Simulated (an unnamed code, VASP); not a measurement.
One calculation of Mg, two programs

```xyz
1
Lattice="0.0000 1.8977 1.8977 1.8977 0.0000 1.8977 1.8977 1.8977 0.0000" Properties=species:S:1:pos:R:3 pbc="T T T"
Mg    0.0000    0.0000    0.0000
```

Alike in both runs: task relaxation of cell and atoms; functional PBE; k mesh 8 × 8 × 8; occupations gaussian, width 0.1 eV; no spin polarisation.

```csv
,VASP,unnamed code
version,VASP 6.6.1,unnamed code
potentials or method,"VASP PAW PBE potentials, release 64 (Mg)","scalar-relativistic, plane waves, PAW"
plane-wave cutoff (eV),600,420
valence electrons in the cell,2,10
```

```csv
,VASP,unnamed code,unnamed code less VASP
"gap on the k mesh at the Fermi level, each at its own relaxed structure (eV)",none,none,-
relaxed volume (Å³/atom),23.14,22.97,-0.175
relaxed cell length with the largest relative difference (Å),3.199,3.191,-0.0081
energy change over the relaxation (meV/atom),-987,-985,+1.8
```

A gap of «none» marks a metal or a gap that the smearing closes. The two sets of potentials don't hold the same shells in valence.

Caveats: the volume moved by over 15 % (VASP).

Time and hardware:

- unnamed code: 4.3 s of wall time on 1 thread of an Arm Neoverse V1, started by `dft run input.yaml --threads 1 --pin off --max-ram 2560MiB --backend cpu --events-out ev --progress --plain --runs-dir out`.

Each time is that of a single run on a shared host, so it is rough. The unnamed code's time covers its whole relaxation, of 9 steps. The unnamed code was a development build.
